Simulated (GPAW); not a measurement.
# TiTe2 (P-3m1) in GPAW: notebook, part 2 of 2

GPAW 26.7.0.

### Step 5. Relaxation of cell and atoms, PBEsol, target pressure 10 GPa, at which the enthalpy is minimised

File run.py:

```python
from ase import Atoms
from ase.filters import FrechetCellFilter
from ase.io import write
from ase.optimize import BFGS
from ase.units import GPa
from gpaw import GPAW, PW, setup_paths

setup_paths.insert(0, '.')

atoms = Atoms(['Te', 'Te', 'Ti'],
              cell=[[3.777, 0.0, 0.0],
                    [-1.8885, 3.2709779501, 0.0],
                    [0.0, 0.0, 6.498]],
              scaled_positions=[[0.3333333333, 0.6666666667, 0.7372],
                                [0.6666666667, 0.3333333333, 0.2628],
                                [0.0, 0.0, 0.0]],
              pbc=True)

calc = GPAW(mode=PW(600),
            xc='PBEsol',
            kpts={'size': (6, 6, 3), 'gamma': True},
            occupations={'name': 'fermi-dirac', 'width': 0.05},
            nbands=24,
            convergence={'density': 1e-05, 'forces': 0.0001},
            maxiter=150,
            txt='gpaw.txt')
atoms.calc = calc
opt = BFGS(FrechetCellFilter(atoms, scalar_pressure=10 * GPa), trajectory='relax.traj', logfile='-')
done = opt.run(fmax=0.02, steps=60)
calc.write('gs.gpw')
write('result.traj', atoms)
print('Converged:', done)
print('Cell:', atoms.cell.cellpar().round(4))
print('Volume:', round(atoms.get_volume(), 4))
print(atoms.get_scaled_positions().round(5))
```

Potentials or basis: PAW data sets generated in the run's folder for this functional, pw.

The run is started by

```console
gpaw-setup -f PBEsol Te Ti
OMP_NUM_THREADS=1 python run.py
```

gpaw.txt:

```text
__  _  _
 | _ |_)|_||  |
 |__||  | ||/\| - 26.7.0

Input parameters:
  mode=PW(ecut=600.0),
  convergence={'density': 1e-05, 'forces': 0.0001},
  kpts=MonkhorstPack(size=(6, 6, 3), gamma=True),
  maxiter=150,
  nbands=24,
  occupations=Occupations(name='fermi-dirac', width=0.05),
  xc=XC(name='PBEsol')

Diagonalizing LCAO Hamiltonian
Converting LCAO to pw mode

        Te

            Te

       Ti

Atoms  # Å, Bohr magnetons
|   | symbol |         x |        y |        z |    initial magnetic moments |
|---|--------|-----------|----------|----------|-----------------------------|
| 0 |     Te | -0.000000 | 2.180652 | 4.790326 | ( 0.0000,  0.0000,  0.0000) |
| 1 |     Te |  1.888500 | 1.090326 | 1.707674 | ( 0.0000,  0.0000,  0.0000) |
| 2 |     Ti |  0.000000 | 0.000000 | 0.000000 | ( 0.0000,  0.0000,  0.0000) |

Unit cell  # Å
| periodic |         x |        y |        z |  lengths |     angles |
|----------|-----------|----------|----------|----------|------------|
|      yes |  3.777000 | 0.000000 | 0.000000 | 3.777000 |  90.000000 |
|      yes | -1.888500 | 3.270978 | 0.000000 | 3.777000 |  90.000000 |
|      yes |  0.000000 | 0.000000 | 6.498000 | 6.498000 | 120.000000 |
[... 208 lines left out ...]
No gap
No difference between direct/indirect transitions

Stress tensor  # eV/Ang^3
|         x |         y |        z |
|-----------|-----------|----------|
|  0.017005 | -0.000000 | 0.000000 |
| -0.000000 |  0.017005 | 0.000000 |
|  0.000000 |  0.000000 | 0.017382 |

Forces  # eV/Ang
|        x |        y |        z |
|----------|----------|----------|
|  0.00000 | -0.00000 |  0.19234 |  # Te   0
| -0.00000 |  0.00000 | -0.19234 |  # Te   1
|  0.00000 |  0.00000 |  0.00000 |  # Ti   2
[... 664 lines left out ...]
SCF iterations
|iter     | |      energy | eigst |  dens |force |
|---------|-|-------------|-------|-------|------|
|iter:   1| |  -16.591470 | -1.39 |       |      |
|iter:   2| |  -16.421952 | -3.28 | -1.30 |      |
|iter:   3| |  -16.295011 | -3.05 | -1.49 |      |
|iter:   4| |  -16.280152 | -3.36 | -1.94 |      |
|iter:   5| |  -16.275502 | -3.49 | -2.25 |      |
|iter:   6| |  -16.275426c| -5.52 | -2.89 |      |
|iter:   7| |  -16.275364c| -5.63 | -3.08 |      |
|iter:   8| |  -16.275365c| -7.08 | -3.94 |      |
|iter:   9| |  -16.275365c| -7.95c| -4.41 |      |
|iter:  10| |  -16.275365c| -8.46c| -5.06c|      |
|iter:  11| |  -16.275365c| -9.38c| -6.07c|-3.82 |
|iter:  12| |  -16.275365c| -9.88c| -6.51c|-5.13c|

Converged in 12 steps
Energy contributions relative to reference atoms: (reference = -392621.564804)

Energy contributions:
  Kinetic:          45.579938
  Coulomb:         -40.897114
  Zero:              0.201126
  External:          0.000000
  Xc:              -21.155804
  Entropy:          -0.007023
  Spinorbit:         0.000000
  ----------------------------
  Free energy:     -16.278877
  Extrapolated:    -16.275365
[... 545 lines left out ...]
Atoms  # Å, Bohr magnetons
|   | symbol |         x |         y |         z |    initial magnetic moments |
|---|--------|-----------|-----------|-----------|-----------------------------|
| 0 |     Te | -0.000000 |  2.029988 |  4.329600 | ( 0.0000,  0.0000,  0.0000) |
| 1 |     Te |  1.758021 |  1.014994 |  1.734107 | ( 0.0000,  0.0000,  0.0000) |
| 2 |     Ti |  0.000000 | -0.000000 | -0.000000 | ( 0.0000,  0.0000,  0.0000) |

Unit cell  # Å
| periodic |         x |        y |         z |  lengths |     angles |
|----------|-----------|----------|-----------|----------|------------|
|      yes |  3.516042 | 0.000000 | -0.000000 | 3.516042 |  90.000000 |
|      yes | -1.758021 | 3.044982 |  0.000000 | 3.516042 |  90.000000 |
|      yes |  0.000000 | 0.000000 |  6.063707 | 6.063707 | 120.000000 |

Number of symmetries: 12
Symmetry operations  # r_c * U_cc + t_c -> r_c
|    | kind |            matrix            |
|----|------|------------------------------|
|  0 |  σ   |  1, 1, 0,  0,-1, 0,  0, 0, 1 |
|  1 |  S6  |  1, 1, 0, -1, 0, 0,  0, 0,-1 |
|  2 |  E   |  1, 0, 0,  0, 1, 0,  0, 0, 1 |
|  3 |  C2  |  1, 0, 0, -1,-1, 0,  0, 0,-1 |
|  4 |  C2  |  0, 1, 0,  1, 0, 0,  0, 0,-1 |
|  5 |  C3  |  0, 1, 0, -1,-1, 0,  0, 0, 1 |
|  6 |  S6  |  0,-1, 0,  1, 1, 0,  0, 0,-1 |
|  7 |  σ   |  0,-1, 0, -1, 0, 0,  0, 0, 1 |
|  8 |  σ   | -1, 0, 0,  1, 1, 0,  0, 0, 1 |
[... 137 lines left out ...]
SCF iterations
|iter     | |      energy | eigst |  dens |force |
|---------|-|-------------|-------|-------|------|
|iter:   1| |  -16.216227 | -3.08 |       |      |
|iter:   2| |  -16.214321 | -4.86 | -2.24 |      |
|iter:   3| |  -16.212910c| -4.54 | -2.42 |      |
|iter:   4| |  -16.212462c| -4.77 | -2.74 |      |
|iter:   5| |  -16.212399c| -5.51 | -3.13 |      |
|iter:   6| |  -16.212386c| -6.17 | -3.43 |      |
|iter:   7| |  -16.212385c| -7.50c| -4.07 |      |
|iter:   8| |  -16.212385c| -7.96c| -4.44 |      |
|iter:   9| |  -16.212385c| -8.88c| -5.27c|      |
|iter:  10| |  -16.212385c| -9.59c| -5.82c|-3.98 |
|iter:  11| |  -16.212385c|-10.16c| -6.81c|-5.41c|

Converged in 11 steps
Energy contributions relative to reference atoms: (reference = -392621.564804)

Energy contributions:
  Kinetic:          43.702598
  Coulomb:         -38.642541
  Zero:              0.171898
  External:          0.000000
  Xc:              -21.436029
  Entropy:          -0.016622
  Spinorbit:         0.000000
  ----------------------------
  Free energy:     -16.220695
  Extrapolated:    -16.212385
[... 1006 lines left out ...]
Stress tensor  # eV/Ang^3
|         x |         y |         z |
|-----------|-----------|-----------|
| -0.063583 | -0.000000 |  0.000000 |
| -0.000000 | -0.063583 |  0.000000 |
|  0.000000 |  0.000000 | -0.063598 |

Forces  # eV/Ang
|       x |        y |        z |
|---------|----------|----------|
| 0.00000 | -0.00000 | -0.02509 |  # Te   0
| 0.00000 |  0.00000 |  0.02509 |  # Te   1
| 0.00000 |  0.00000 |  0.00000 |  # Ti   2

Interpolating wave functions to new cell
[... 229 lines left out ...]
Stress tensor  # eV/Ang^3
|         x |         y |         z |
|-----------|-----------|-----------|
| -0.062600 |  0.000000 |  0.000000 |
|  0.000000 | -0.062600 |  0.000000 |
|  0.000000 |  0.000000 | -0.062815 |

Forces  # eV/Ang
|       x |       y |        z |
|---------|---------|----------|
| 0.00000 | 0.00000 | -0.00552 |  # Te   0
| 0.00000 | 0.00000 |  0.00552 |  # Te   1
| 0.00000 | 0.00000 |  0.00000 |  # Ti   2

# Writing to gs.gpw (mode='')
```

stdout:

```text
Step          Energy          fmax
BFGS:    0      -11.480480        2.135345
BFGS:    1      -11.654287        1.749059
BFGS:    2      -11.982432        1.374306
BFGS:    3      -12.026570        1.109377
BFGS:    4      -12.156189        0.333697
BFGS:    5      -12.168373        0.169423
BFGS:    6      -12.168723        0.105076
BFGS:    7      -12.168943        0.061559
BFGS:    8      -12.169236        0.063515
BFGS:    9      -12.169810        0.054240
BFGS:   10      -12.170253        0.025585
BFGS:   11      -12.170365        0.008667
Converged: True
Cell: [  3.5301   3.5301   6.0183  90.      90.     120.    ]
Volume: 64.9507
[[0.33333 0.66667 0.71415]
 [0.66667 0.33333 0.28585]
 [0.      0.      0.     ]]
```

What came out:

| Item | Value |
| --- | --- |
| Free energy | -16.2243 eV |
| Relaxed volume | 21.65 Å³/atom |
| Relaxed cell | a = 3.530 Å, b = 3.530 Å, c = 6.018 Å, α = 90.00°, β = 90.00°, γ = 120.00° |
| Space group after relaxing (to 0.05 Å) | P-3m1 (No. 164) |
| Energy change on relaxing (the enthalpy is what falls) | +89.7 meV/atom |
| Ionic steps | 12 |
| Pressure after relaxing | 10.0 GPa |
| Largest force after relaxing | 0.006 eV/Å |
| Band gap on the k mesh | none (metal or under the smearing width) |

Forces in eV/Å, atoms in the order of the input:
```
Te   0.000  0.000 -0.006
Te   0.000  0.000  0.006
Ti   0.000  0.000  0.000
```

Step by step:
```csv
step,energy change (eV),largest force (eV/Å),pressure (GPa),volume (Å³)
1,0.0000,0.1923,-2.74,80.28
2,-0.0246,0.0894,-0.74,77.87
3,0.2753,1.4534,11.52,67.79
4,0.2104,1.1709,10.11,68.13
5,0.1830,0.1924,8.38,66.55
6,0.2634,0.0625,9.51,65.09
7,0.2733,0.0160,9.89,64.92
8,0.2783,0.0142,10.12,64.84
9,0.2804,0.0322,10.25,64.80
10,0.2791,0.0418,10.32,64.80
11,0.2735,0.0251,10.19,64.88
12,0.2692,0.0055,10.04,64.95
```

Final structure:
```cif
data_structure
_symmetry_space_group_name_H-M 'P 1'
_symmetry_Int_Tables_number 1
_cell_length_a 3.5301
_cell_length_b 3.5301
_cell_length_c 6.0183
_cell_angle_alpha 90.000
_cell_angle_beta 90.000
_cell_angle_gamma 120.000
_cell_volume 64.95
loop_
_atom_site_label
_atom_site_type_symbol
_atom_site_fract_x
_atom_site_fract_y
_atom_site_fract_z
_atom_site_occupancy
Te1 Te 0.33333 0.66667 0.71415 1
Te2 Te 0.66667 0.33333 0.28585 1
Ti1 Ti 0.00000 0.00000 0.00000 1
```

Caveat: the real-space grid changes only in steps as the cell moves; the volume moved by over 15 % at a fixed basis, so the end points are rough; this functional lacks dispersion, which binds the layers, so the pressure and a relaxed spacing across them are unreliable.

### Step 6. Relaxation of cell and atoms, PBEsol, target pressure 20 GPa, at which the enthalpy is minimised

Changes to run.py since step 5:

```diff
@@ -27,3 +27,3 @@
 atoms.calc = calc
-opt = BFGS(FrechetCellFilter(atoms, scalar_pressure=10 * GPa), trajectory='relax.traj', logfile='-')
+opt = BFGS(FrechetCellFilter(atoms, scalar_pressure=20 * GPa), trajectory='relax.traj', logfile='-')
 done = opt.run(fmax=0.02, steps=60)
```

Potentials or basis: PAW data sets generated in the run's folder for this functional, pw.

The run is started by

```console
gpaw-setup -f PBEsol Te Ti
OMP_NUM_THREADS=1 python run.py
```

It converged, with:

* Free energy: -15.6833 eV
* Relaxed volume: 19.72 Å³/atom
* Relaxed cell: a = 3.387 Å, b = 3.387 Å, c = 5.953 Å, α = 90.00°, β = 90.00°, γ = 120.00°
* Space group after relaxing (to 0.05 Å): P-3m1 (No. 164)
* Energy change on relaxing (the enthalpy is what falls): +269.9 meV/atom
* Ionic steps: 11
* Pressure after relaxing: 20.0 GPa
* Largest force after relaxing: 0.016 eV/Å
* Band gap on the k mesh: none (metal or under the smearing width)

Forces on the atoms (eV/Å):
```
Te   0.000  0.000  0.016
Te   0.000  0.000 -0.016
Ti   0.000  0.000  0.000
```

The path:
```csv
step,energy change (eV),largest force (eV/Å),pressure (GPa),volume (Å³)
1,0.0000,0.1923,-2.74,80.28
2,-0.0216,0.3058,0.95,76.04
3,0.8051,2.3567,22.18,62.32
4,0.7088,1.9289,20.74,62.21
5,0.8926,0.1055,21.61,58.58
6,0.7773,0.0509,19.88,59.45
7,0.7882,0.0012,19.94,59.36
8,0.7988,0.0409,19.99,59.27
9,0.8112,0.0741,20.04,59.16
10,0.8148,0.0585,20.05,59.12
11,0.8097,0.0161,20.02,59.16
```

Final structure:
```cif
data_structure
_symmetry_space_group_name_H-M 'P 1'
_symmetry_Int_Tables_number 1
_cell_length_a 3.3875
_cell_length_b 3.3875
_cell_length_c 5.9531
_cell_angle_alpha 90.000
_cell_angle_beta 90.000
_cell_angle_gamma 120.000
_cell_volume 59.16
loop_
_atom_site_label
_atom_site_type_symbol
_atom_site_fract_x
_atom_site_fract_y
_atom_site_fract_z
_atom_site_occupancy
Te1 Te 0.33333 0.66667 0.70589 1
Te2 Te 0.66667 0.33333 0.29411 1
Ti1 Ti 0.00000 0.00000 0.00000 1
```

Levels at points of the mesh, in eV from the Fermi level:
```tsv
k point	band 8	band 9	band 10	band 11	band 12	band 13	band 14	band 15	band 16	band 17
(0.00, 0.00, 0.00)	-1.39	-1.39	-0.22	0.72	0.72	1.60	2.32	2.32	3.48	3.48
(0.50, 0.50, 0.00)	-5.18	-3.56	-3.03	-1.62	-1.51	-0.27	2.03	2.15	3.12	4.62
```

Caveat: the real-space grid changes only in steps as the cell moves; the volume moved by over 15 % at a fixed basis, so the end points are rough; this functional lacks dispersion, which binds the layers, so the pressure and a relaxed spacing across them are unreliable. Spin-orbit coupling is left out, which matters for the levels of Te.

### Step 7. Summary

```tsv
cell	target pressure	gap on the mesh (eV)	pressure (GPa)	largest force (eV/Å)
relaxed	-	none	-0.1	-
relaxed to 2 GPa	2 GPa	none	1.9	0.01
relaxed to 5 GPa	5 GPa	none	5.0	-
relaxed to 10 GPa	10 GPa	none	10.0	0.01
relaxed to 20 GPa	20 GPa	none	20.0	0.02
```

Alike in all rows: task relaxation of cell and atoms; level PBEsol; potentials or basis PAW data sets generated in the run's folder for this functional, pw; no spin polarisation; k mesh 6 × 6 × 3; cutoff (eV) 600; smearing fermi-dirac 0.05 eV.

Caveats: the real-space grid changes only in steps as the cell moves; this functional lacks dispersion, which binds the layers, so the pressure and a relaxed spacing across them are unreliable; the volume moved by over 15 % at a fixed basis, so the end points are rough (some runs).

Total energies depend on the potentials used, so only differences within one code and one set of settings carry meaning.
